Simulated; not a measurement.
Here is a calculation.

The input input.yaml:

```yaml
crystal:
  lattice:
    - [3.7204640793, 0.0, 0.0]
    - [-1.8602320396, 3.2220164065, 0.0]
    - [0.0, 0.0, 7.1482664684]
  atoms:
    - { symbol: Te, position: [0.3333333333, 0.6666666667, 0.25436777] }
    - { symbol: Te, position: [0.6666666667, 0.3333333333, 0.74563223] }
    - { symbol: Nb, position: [0.0, 0.0, 0.0] }
hamiltonian:
  xc: blyp
  pseudopotentials: { kind: paw }
kpoints:
  mp_grid: { grid: [8, 8, 4] }
scf:
  occupations: { method: fermi_dirac, width: 0.05 }
output:
  forces: true
  stress: true
  eigenvalues: true
  write_density: true
  write_potential: true
  elf: true
  volumetric_format: npy
relax:
  f_tol: 0.01
  max_steps: 40
  cell: { stress_tol: 0.05 }
```

Potentials or basis: built-in PAW.

Command:

```sh
$ dft run input.yaml --threads 2 --pin off --max-ram 5632MiB --backend cpu --events-out ev --progress --plain --runs-dir out
```

(1) Predict the relaxed volume.

(2) What does it give for the band gap on the k mesh?

(3) Estimate the relaxed cell.

(4) What does it give for the space group after relaxing (to 0.05 Å)?

## Answers

(1) 46.53 Å³/atom.

(2) none (metal or under the smearing width).

(3) a = 3.826 Å, b = 3.826 Å, c = 11.010 Å, α = 90.00°, β = 90.00°, γ = 120.00°.

(4) P-3m1 (No. 164).

Caveat: the volume moved by over 15 %; this functional lacks dispersion, which binds the layers, so the pressure and a relaxed spacing across them are unreliable, and here the layers came unbound; the PAW data sets come from PBE, with cores solved anew for the run's functional, which leaves a small shift of forces and pressure.

Run time: the BLYP cell relaxation behind this (3 atoms in its input) took 85 s of wall time on 2 threads of Intel Xeon 6975P-C (Granite Rapids), with a peak memory of 0.53 GiB. The host was shared, and the program was a development build.
